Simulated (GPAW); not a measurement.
Runs of GPAW 26.7.0 on Ge. Symmetry: Fd-3m, No. 227, cubic system. Conventional cell: a = 5.658 Å, b = 5.658 Å, c = 5.658 Å, α = 90.00°, β = 90.00°, γ = 90.00°. Around Ge (site symmetry -43m) lie 4 Ge at 2.45 Å. 

```tsv
task	level	potentials or basis	cell	k mesh	cutoff (eV)	smearing	optimizer	fmax	max steps	target pressure	convergence	gap on the mesh (eV)	pressure (GPa)
relaxation of cell and atoms	PBEsol	PAW data sets generated in the run's folder for this functional, pw	relaxed to 2 GPa	8 × 8 × 8	600	fermi-dirac 0.05 eV	BFGS	0.02 eV/Å	60	2 GPa	density=1e-05 forces=0.0001	0.18	2.0
relaxation of cell and atoms	PBEsol	PAW data sets generated in the run's folder for this functional, pw	relaxed to 20 GPa	8 × 8 × 8	600	fermi-dirac 0.05 eV	BFGS	0.02 eV/Å	60	20 GPa	density=1e-05 forces=0.0001	(b)	20.0
relaxation of cell and atoms	PBEsol	PAW data sets generated in the run's folder for this functional, pw	relaxed	8 × 8 × 8	600	fermi-dirac 0.05 eV	BFGS	0.02 eV/Å	60	-	density=1e-05 forces=0.0001	none	0.0
relaxation of cell and atoms	PBEsol	PAW data sets generated in the run's folder for this functional, pw	relaxed to 5 GPa	8 × 8 × 8	600	fermi-dirac 0.05 eV	BFGS	0.02 eV/Å	60	5 GPa	density=1e-05 forces=0.0001	0.30	5.0
relaxation of cell and atoms	PBEsol	PAW data sets generated in the run's folder for this functional, pw	relaxed to 30 GPa	8 × 8 × 8	600	fermi-dirac 0.05 eV	BFGS	0.02 eV/Å	60	30 GPa	density=1e-05 forces=0.0001	0.09	30.0
relaxation of cell and atoms	PBEsol	PAW data sets generated in the run's folder for this functional, pw	relaxed to 10 GPa	8 × 8 × 8	600	fermi-dirac 0.05 eV	BFGS	0.02 eV/Å	60	10 GPa	density=1e-05 forces=0.0001	(a)	9.9
```

Alike in all rows: no spin polarisation.

Question: Fill in the values left out.

Answer: (a) 0.34; (b) 0.20.

Caveats: the real-space grid changes only in steps as the cell moves.

A k mesh can miss the band edges, and the runs leave out spin-orbit coupling on Ge.

A gap of «none» marks a metal or a gap under the smearing width.

Runs at the PBE level aren't shown here.

Cost: 6 timed runs behind this (PBEsol cell relaxation; inputs of 2 atoms) needed 24 to 38 s of wall time each (median 32 s), on one thread of Arm Neoverse V2. The hosts were shared, so the times are rough.
